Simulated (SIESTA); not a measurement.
The system is GeSe.

```
Se Ge
1.0
     0.00000    2.80845    2.80845
     2.80845    0.00000    2.80845
     2.80845    2.80845    0.00000
Se Ge
1 1
Direct
  0.50000 0.50000 0.50000
  0.00000 0.00000 0.00000
```

Measurements of this composition are mostly on another form, of space group No. 62.

| Quantity | Value |
| --- | --- |
| Program | SIESTA 5.4.2 |
| Task | relaxation of cell and atoms |
| Functional | PBE |
| Potentials or basis | PseudoDojo 0.4 standard (PBE files) |
| Basis | SZP (energy shift 0.01 Ry) |
| Grid cutoff | 1200 Ry |
| Energy shift | 0.01 Ry |
| k mesh | 6 × 6 × 6 |
| Occupations | fermi-dirac, width 0.05 eV |
| Spin | no spin polarisation |

At the start: pressure 4.1 GPa; volume 22.15 Å³/atom.

Question: Where does the relaxation end?

Answer: Over 4 steps the energy falls by 15.4 meV/atom and the volume is 23.45 Å³/atom (+5.8 %); space group Fm-3m (No. 225, to 0.05 Å).

Step by step:
```tsv
step	energy change (eV)	largest force (eV/Å)	pressure (GPa)	volume (Å³)
1	0.0000	0.0000	4.13	44.30
2	-0.0031	0.0000	3.90	44.43
3	-0.0308	0.0000	0.20	46.73
4	-0.0309	0.0000	0.00	46.89
```

Final structure:
```
Se Ge
1.0
     0.00008    2.86217    2.86217
     2.86217    0.00008    2.86217
     2.86217    2.86217    0.00008
Se Ge
1 1
Direct
  0.50000 0.50000 0.50000
  0.00000 0.00000 0.00000
```

Caveat: the basis of atomic orbitals isn't converged, which shifts pressures, moduli and gaps.

Timing: the PBE cell relaxation behind this (2 atoms in its input) took 86 s (wall time) on one thread of Arm Neoverse V1. The command was `siesta GeSe.fdf > GeSe.out 2>&1`. The host was shared with other jobs.
